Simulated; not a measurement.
**Calculated electrostatic potentials at the Si nuclei for Ta5Si3**

Cell: an entry of the Crystallography Open Database (COD), its atoms then relaxed with PBE in this cell.

Space group I4/mcm (No. 140); a = 6.5170, c = 11.8730 Å.

```
site  Wyckoff  site symmetry       x       y       z
 Ta1      16l            ..m  0.1646  0.6646  0.1503
 Ta9       4c          4/m..  0.0000  0.0000  0.0000
Si11       4a            422  0.0000  0.0000  0.2500
Si13       8h           m.2m  0.8699  0.3699  0.5000
```

One atom of each set is listed; the run and its k-mesh use a cell of 16 atoms with edges of 7.52, 7.52, 7.52 Å.

All values are calculated (DFT, PBE, plane waves and PAW, scalar-relativistic, 420 eV cutoff, Γ-centred 8×8×8 k-points, Fermi–Dirac smearing 0.05 eV), not measured.

The potential at a nucleus is that of all electrons and the other nuclei. A higher potential binds the core electrons more strongly, so differences between sites of one element are the initial-state part of core-level shifts.

Q: Rank the Si sites by the potential at the nucleus, lowest first, and give each against the lowest.
A. Si11: 10 Ta at 2.71–2.97 Å
B. Si13: 1 Si at 2.40 Å, 8 Ta at 2.56–2.63 Å

A: B (0.00 V), A (0.57 V).

The run behind this (16 atoms in its input) needed 63 s of wall time on 4 threads of Intel Xeon Platinum 8488C (Sapphire Rapids), with a peak memory of 1.7 GiB. The command was `dft run input.yaml --threads 4 --pin off --max-ram 8192MiB --backend cpu --events-out ev --progress --plain --runs-dir out`. The host was shared, and the program was a development build.
